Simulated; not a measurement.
# AlP with boron replacing Al: a run for the field gradients

```yaml
crystal:
  lattice:
    - [0.0, 8.1765, 8.1765]
    - [8.1765, 0.0, 8.1765]
    - [8.1765, 8.1765, 0.0]
  atoms:
    - { symbol: B, position: [0.0, 0.0, 0.0] }
    - { symbol: Al, position: [0.0, 0.0, 0.3333333333] }
    - { symbol: Al, position: [0.0, 0.0, 0.6666666667] }
    - { symbol: Al, position: [0.0, 0.3333333333, 0.0] }
    - { symbol: Al, position: [0.0, 0.3333333333, 0.3333333333] }
    - { symbol: Al, position: [0.0, 0.3333333333, 0.6666666667] }
    - { symbol: Al, position: [0.0, 0.6666666667, 0.0] }
    - { symbol: Al, position: [0.0, 0.6666666667, 0.3333333333] }
    - { symbol: Al, position: [0.0, 0.6666666667, 0.6666666667] }
    - { symbol: Al, position: [0.3333333333, 0.0, 0.0] }
    - { symbol: Al, position: [0.3333333333, 0.0, 0.3333333333] }
    - { symbol: Al, position: [0.3333333333, 0.0, 0.6666666667] }
    - { symbol: Al, position: [0.3333333333, 0.3333333333, 0.0] }
    - { symbol: Al, position: [0.3333333333, 0.3333333333, 0.3333333333] }
    - { symbol: Al, position: [0.3333333333, 0.3333333333, 0.6666666667] }
    - { symbol: Al, position: [0.3333333333, 0.6666666667, 0.0] }
    - { symbol: Al, position: [0.3333333333, 0.6666666667, 0.3333333333] }
    - { symbol: Al, position: [0.3333333333, 0.6666666667, 0.6666666667] }
    - { symbol: Al, position: [0.6666666667, 0.0, 0.0] }
    - { symbol: Al, position: [0.6666666667, 0.0, 0.3333333333] }
    - { symbol: Al, position: [0.6666666667, 0.0, 0.6666666667] }
    - { symbol: Al, position: [0.6666666667, 0.3333333333, 0.0] }
    - { symbol: Al, position: [0.6666666667, 0.3333333333, 0.3333333333] }
    - { symbol: Al, position: [0.6666666667, 0.3333333333, 0.6666666667] }
    - { symbol: Al, position: [0.6666666667, 0.6666666667, 0.0] }
    - { symbol: Al, position: [0.6666666667, 0.6666666667, 0.3333333333] }
    - { symbol: Al, position: [0.6666666667, 0.6666666667, 0.6666666667] }
    - { symbol: P, position: [0.0833333333, 0.0833333333, 0.0833333333] }
    - { symbol: P, position: [0.0833333333, 0.0833333333, 0.4166666667] }
    - { symbol: P, position: [0.0833333333, 0.0833333333, 0.75] }
    - { symbol: P, position: [0.0833333333, 0.4166666667, 0.0833333333] }
    - { symbol: P, position: [0.0833333333, 0.4166666667, 0.4166666667] }
    - { symbol: P, position: [0.0833333333, 0.4166666667, 0.75] }
    - { symbol: P, position: [0.0833333333, 0.75, 0.0833333333] }
    - { symbol: P, position: [0.0833333333, 0.75, 0.4166666667] }
    - { symbol: P, position: [0.0833333333, 0.75, 0.75] }
    - { symbol: P, position: [0.4166666667, 0.0833333333, 0.0833333333] }
    - { symbol: P, position: [0.4166666667, 0.0833333333, 0.4166666667] }
    - { symbol: P, position: [0.4166666667, 0.0833333333, 0.75] }
    - { symbol: P, position: [0.4166666667, 0.4166666667, 0.0833333333] }
    - { symbol: P, position: [0.4166666667, 0.4166666667, 0.4166666667] }
    - { symbol: P, position: [0.4166666667, 0.4166666667, 0.75] }
    - { symbol: P, position: [0.4166666667, 0.75, 0.0833333333] }
    - { symbol: P, position: [0.4166666667, 0.75, 0.4166666667] }
    - { symbol: P, position: [0.4166666667, 0.75, 0.75] }
    - { symbol: P, position: [0.75, 0.0833333333, 0.0833333333] }
    - { symbol: P, position: [0.75, 0.0833333333, 0.4166666667] }
    - { symbol: P, position: [0.75, 0.0833333333, 0.75] }
    - { symbol: P, position: [0.75, 0.4166666667, 0.0833333333] }
    - { symbol: P, position: [0.75, 0.4166666667, 0.4166666667] }
    - { symbol: P, position: [0.75, 0.4166666667, 0.75] }
    - { symbol: P, position: [0.75, 0.75, 0.0833333333] }
    - { symbol: P, position: [0.75, 0.75, 0.4166666667] }
    - { symbol: P, position: [0.75, 0.75, 0.75] }
kpoints:
  mp_grid: { grid: [2, 2, 2] }
scf:
  occupations: { method: fermi_dirac, width: 0.01 }
hamiltonian:
  xc: pbe
  pseudopotentials: { kind: nc }
output:
  forces: true
  stress: true
  populations: true
  efg:
    quadrupole_moments_barn: { B: 0.04059, Al: 0.1466 }
    contact_densities: true
```

```sh
dft run input.yaml --threads 1 --pin off --max-ram 3072MiB --backend cpu --events-out ev --progress --plain --runs-dir out
```

(1) Does this calculation finish, and if not, why?

## Answers

(1) The input was rejected before any iteration. The program says:

```
Error: output.efg without hamiltonian.pseudopotentials.kind: paw|paw_fr|all_electron or hamiltonian.pseudopotentials.kind: all_electron — the all-electron EFG reconstruction needs the PAW one-centre densities; drop the efg request, or set kind: paw (paw_fr under spin-orbit coupling) (under a functional that reads the kinetic-energy density, kind: paw is refused in some combinations and carries risks of its own in the rest: see hamiltonian.xc for the refusals and hamiltonian.pseudopotentials.kind for the risks, both in the input reference; kind: paw is refused beside gw.static_remainder)
```

Against a sound input the change was `hamiltonian.pseudopotentials`: {kind: paw} → {kind: nc}.

With the sound settings the run converges and gives V_zz (10²¹ V/m²) Al2 -0.10 (η 0.76), Al5 -0.022 (η 0.00), Al9 0.004 (η 0.00), Al15 -0.018 (η 0.60), P28 6.26 (η 0.00), P29 0.24 (η 0.03), among others; a site carries the number of its first atom in the input. The defect repeats with the cell of 54 atoms, so it feels its images: sites between two images don't show the values beside a lone defect, and zeros or small values of η there can come from the images' arrangement. The neighbours have not yet relaxed around the defect (largest force 2.1 eV/Å), so a real crystal will differ.
